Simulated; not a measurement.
**Forms of AlGaP₂: one energy to predict**

Method: DFT PBE, scalar-relativistic, plane waves, PAW. Settings: cutoff 420 eV, Γ-centred meshes spaced at most about 0.3 Å⁻¹, and about 0.25 Å⁻¹ or finer for metals (2π included), Gaussian smearing. No spin polarisation.

Temperature and zero-point effects are left out. Rows are sorted by volume; energies count from the lowest form computed. Coordination counts P atoms around Al and Ga (those within 1.25 times the shortest such distance or 1.15 times the sum of covalent radii; a plus sign parts nearer from farther groups; the shortest distance is added where it is long for a bond).

| row | form | source | atoms | coordination | V (Å³/atom) | gap on mesh (eV) | ΔE (meV/atom) |
| --- | --- | --- | --- | --- | --- | --- | --- |
| 1 | P6/mmm | invented | 4 | Al 2, Ga 2 | 16.3 | 0 | ? |
| 2 | R3m | invented | 4 | Al 10 from 2.7 Å, Ga 10 from 2.7 Å | 16.5 | 0 | 882 |
| 3 | P4/mmm | invented | 4 | Al 6, Ga 6 | 16.7 | 0 | 356 |
| 4 | P4/mmm | invented | 4 | Al 2, Ga 2 | 17.1 | 0 | 678 |
| 5 | Amm2 | invented | 4 | Al 4, Ga 4+4 from 2.9 Å | 19.4 | 0 | 660 |
| 6 | P-4m2 | Materials Project | 4 | Al 4, Ga 4 | 20.9 | 1.67 | 0 |

The cell of row 1:

```cif
data_structure
_symmetry_space_group_name_H-M 'P6/mmm'
_symmetry_Int_Tables_number 191
_cell_length_a 2.7187
_cell_length_b 2.7187
_cell_length_c 10.1899
_cell_angle_alpha 90.000
_cell_angle_beta 90.000
_cell_angle_gamma 120.000
_cell_volume 65.23
loop_
_atom_site_label
_atom_site_type_symbol
_atom_site_symmetry_multiplicity
_atom_site_Wyckoff_symbol
_atom_site_fract_x
_atom_site_fract_y
_atom_site_fract_z
_atom_site_occupancy
Al1 Al 1 b 0.00000 0.00000 0.50000 1
Ga1 Ga 1 a 0.00000 0.00000 0.00000 1
P1 P 2 e 0.00000 0.00000 0.74838 1
```

Problem. How far above the lowest form does the open row lie?

Solution. 0.68 eV/atom, which puts it level, within the accuracy, with row 4 and below row 2. Counting P atoms around Al and Ga, row 1 has Al 2, Ga 2 and the lowest form (row 6) has Al 4, Ga 4.

Materials Project cells can be hypothetical, and an observed structure of this formula, if there is one, may be missing.

For metals, differences of a few meV/atom aren't resolved. Kohn–Sham gaps at this level usually fall short of measured ones. Cells relaxed within their symmetry can be saddle points. Some structure types and database cells were kept out of the candidates from the start, so a known form may be missing.
